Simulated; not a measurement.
**Self-consistent states of CrCuO₂ (R-3m)**

**The experiment.**

“Exciton-magnon transitions in the frustrated chromium antiferromagnets CuCrO2, alpha-CaCr2O4, CdCr2O4, and ZnCr2O4”, 2012, arxiv:1210.3938 quotes, for a bulk crystal of CrCuO2: Néel temperature 23.6 K.

The calculation is set against this at the end.

Computed with an electronic-structure code (plane waves, PAW): PBE+U, U_eff = 4.0 eV (Dudarev form) on Cr d, Cu d, fully localised double counting, scalar-relativistic datasets, 420 eV, PAW set soft_2, 7×7×7 mesh, Gaussian smearing of 0.05 eV.

```
CELL_PARAMETERS angstrom
1.48670 0.85835 5.70000
-1.48670 -0.85835 11.40000
0.00000 -3.43339 11.40000
ATOMIC_POSITIONS crystal
Cr 0.50000 0.50000 0.00000
Cu 0.00000 0.00000 0.00000
O 0.10792 0.10792 0.00000
O 0.89208 0.89208 0.00000
Cr 0.50000 0.50000 0.50000
Cu 0.00000 0.00000 0.50000
O 0.10792 0.10792 0.50000
O 0.89208 0.89208 0.50000
```

The structure is that of a cell as deposited in COD, unrelaxed. The cell shown is twice the primitive one, so that more magnetic patterns fit.

Cell and atoms stay fixed, and the cell was started in 11 ways, of which 1 didn't converge and is left out, without spin–orbit coupling. The starts were built for 4 d electrons on Cr, 9 d electrons on Cu, a formal count that the converged states needn't keep. Starting moments of the plain starts: Cr1 4.00; Cu2 1.00; Cr5 -4.00; Cu6 -1.00 μB (atoms counted from 1).

Energies count from the lowest free state found; constrained states (a lock kept on the moments, or spin off) can lie above or below free ones. A natural orbital (eigenvector of a shell's occupation matrix) is counted as filled above 0.75 (0.9 in a metal) and as partly filled from 0.35 up to that; ↑ and ↓ are the spin channels.

```tsv
state	reached from	ΔE (meV/atom)	gap (eV)	P (GPa)	cell spin moment (μB)	site spin moments (μB)	shell filling	Hubbard energy (eV/cell)	flags
1	from atoms, symmetry kept, no search; from atoms, default search; random orbitals: random mixtures, high spin (draw 2); 7 more	0.0	2.40	8.2	0.00	Cr 2.46, -2.46 (signs +0−0)	Cr 3↑ 0↓, 4.32 e; Cu 5↑ 5↓, 9.73 e; Cr 0↑ 3↓, 4.32 e	5.18	starting moment on Cu lost
```

The lowest free state (state 1) has a gap of 2.40 eV. Its natural occupations are Cr1 spin up: 0.32 0.34 0.99 0.99 0.99; Cr1 spin down: 0.07 0.08 0.08 0.23 0.24; Cu2 spin up: 0.89 0.99 1.00 1.00 1.00; Cu2 spin down: 0.88 0.99 0.99 1.00 1.00. Since all bands are wholly filled or empty, the fractional occupations (0.23, 0.24, 0.32, 0.34, 0.88, 0.89) come from mixing of the shell with the neighbours' orbitals (covalency), or for a nearly full d shell with the ion's own s orbital, not from partly filled bands. The Hubbard potential on a natural orbital is U(½ − λ), so on Cr1 an orbital at λ = 0.99 is pushed 2.6 eV below one at λ = 0.34 of the same spin (U × 0.65). The gap is 2.40 eV. The crystal field splits d orbitals too, which this count leaves out.

All 10 free starts end within 3 meV/atom of the lowest, but the starts that were left out might have ended elsewhere.

In the run started from «from atoms, default search» the program noted another magnetic order, which wasn't followed up.

In the lowest free state the fixed cell carries a pressure of 8.2 GPa (the cell is smaller than this level of theory would relax to); relaxing would change energies and could change the order of close states.

Measured magnetic order: antiferromagnetic, with a Néel temperature of 23.6 K (quoted in “Exciton-magnon transitions in the frustrated chromium antiferromagnets CuCrO2, alpha-CaCr2O4, CdCr2O4, and ZnCr2O4”, 2012, arxiv:1210.3938). The lowest state here has opposed moments too, though the pattern run needn't be the measured one.

Other starts might reach a lower state still. The value of U was drawn from a range and not derived for this compound; another value can change gaps, moments and the order of states. Gaps are Kohn–Sham gaps over the k-mesh alone and may be smaller between its points. Site moments are integrated in small spheres and here fall short of the shell's N↑ − N↓.

Time and hardware: 10 timed runs behind this (inputs of 8 atoms) took 21 s to 3.2 min of wall time each (median 93 s), on 4 threads of Arm Neoverse V1. Launch command: `dft run input.yaml --threads 4 --pin off --max-ram 6144MiB --backend cpu --events-out ev --progress --plain --runs-dir out`. The hosts were shared, so the times are rough. The program was a development build.
